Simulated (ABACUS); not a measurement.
**CaH2O2 (Portlandite) under changes of volume**

One of the cells (10.957 Å³/atom); the others are scaled copies at fixed shape and fractional positions:

```
CELL_PARAMETERS angstrom
3.58900 0.00000 0.00000
-1.79450 3.10817 0.00000
0.00000 0.00000 4.91100
ATOMIC_POSITIONS crystal
Ca 0.00000 0.00000 0.00000
O 0.66667 0.33333 0.23410
O 0.33333 0.66667 0.76590
H 0.66667 0.33333 0.42850
H 0.33333 0.66667 0.57150
```

```yaml
Program: ABACUS 3.10.1
Functional: PBE
Potentials_or_basis: PseudoDojo NC SR 0.4.1 PBE standard
Cutoff: 1143 eV
Density_cutoff: 4572 eV
Basis: plane waves
k_mesh: 9 × 9 × 6
Occupations: fermi-dirac, width 0.05 eV
Spin: no spin polarisation
```

```csv
volume (Å³/atom),energy over the lowest point (meV/atom),pressure (GPa),gap on the mesh (eV),largest force (eV/Å)
10.299,23.41,8.7,4.52,1.679
10.518,?,?,?,?
10.738,6.01,4.1,4.36,0.937
10.957,1.71,2.1,4.28,0.596
11.176,0.00,0.3,4.20,0.371
11.395,0.62,-1.3,4.12,0.170
11.614,3.37,-2.8,4.05,0.319
```

What does the run at 10.518 Å³/atom give?

Energy over the lowest point 13.14 meV/atom; pressure 6.3 GPa; gap on the mesh 4.44 eV; largest force 1.298 eV/Å.

Worked out: A Birch-Murnaghan fit of order 3 (a polynomial in V^(-2/3)) to the other rows has its minimum at 11.22 Å³/atom with B0 = V·E''(V) = 86 GPa and B' = 3.8 at fixed shape and positions, which overstates the stiffness. It gives 13.16 meV/atom at 10.518 Å³/atom, against the run's 13.14, and -dE/dV = 6.3 GPa, against 6.3. A straight line through the other rows of the gap, of slope -3.94 eV per unit of ln V (its deformation potential), gives 4.44 eV, against the run's 4.44.

Energies are extrapolated to zero smearing.

Caveats: an odd mesh through Γ misses points on the zone boundary, where band edges often lie; forces of over 1 eV/Å show positions far from the minimum, so gaps and moduli don't describe the material at rest (some runs).

Time and hardware: 7 timed runs behind this (PBE equation of state; inputs of 5 atoms) took 16 to 20 s of wall time each (median 18 s), on 4 MPI ranks of Intel Xeon 6975P-C (Granite Rapids). Launch command: `OMP_NUM_THREADS=1 mpirun -np 4 abacus > log`. The hosts were shared with other jobs, which can slow a run.
